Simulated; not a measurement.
Space group P4/nmm:1 (No. 129). a = 3.950 Å, b = 3.950 Å, c = 9.289 Å, α = 90.00°, β = 90.00°, γ = 90.00°
```json
{"atom": "Bi", "site": "2c", "symmetry": "4mm", "x": "0.0000", "y": "0.5000", "z": "0.1363"}
{"atom": "Br", "site": "2c", "symmetry": "4mm", "x": "0.0000", "y": "0.5000", "z": "0.6902"}
{"atom": "O", "site": "2a", "symmetry": "-4m2", "x": "0.0000", "y": "0.0000", "z": "0.0000"}
```

Equation of state of this BiBrO structure (not necessarily the ground state), with shape and atoms relaxed at each volume where symmetry leaves them free. Theory: DFT PBE, scalar-relativistic, plane waves, PAW.

Settings: cutoff 420 eV, Γ-centred mesh 8×8×4 on the computed 6-atom cell, Gaussian smearing of 0.02 eV; no spin polarisation.

| V (Å³/atom) | E − E(largest V) (meV/atom) | P (GPa) | gap on mesh (eV) |
| --- | --- | --- | --- |
| 21.255 | 11.71 | 1.91 | 2.20 |
| 21.980 | 5.22 | 1.11 | 2.24 |
| 22.704 | 1.68 | 0.60 | 2.29 |
| 23.429 | 0.00 | 0.28 | 2.33 |
| 24.154 | -0.61 | 0.01 | 2.35 |
| 24.878 | -0.63 | -0.12 | 2.37 |
| 25.603 | -0.41 | -0.15 | 2.38 |
| 26.569 | 0.00 | -0.14 | 2.39 |

Question: Fit a third-order Birch–Murnaghan equation to E(V).

Answer: V0 = 24.41 Å³/atom, B0 = 4 GPa, B0' = 27.6. B0' is unusual or poorly fixed by this range.

Spin-orbit coupling is left out, which matters for the bands of heavy elements. The cell holds layers, and where no dispersion correction was added their binding is poorly described.

Wall-clock times with 6 atoms in the input, where recorded: PBE cell relaxation, 15 s; PBE fixed-volume relaxation (7 runs), 29 to 43 s each. They ran on one thread of AMD EPYC 9R14 (Zen 4). Launch command: `dft run input.yaml --threads 1 --pin off --max-ram 2560MiB --backend cpu --events-out ev --progress --plain --runs-dir out`. Each time covers all that its run computed. The hosts were shared with other jobs. The program was a development build.
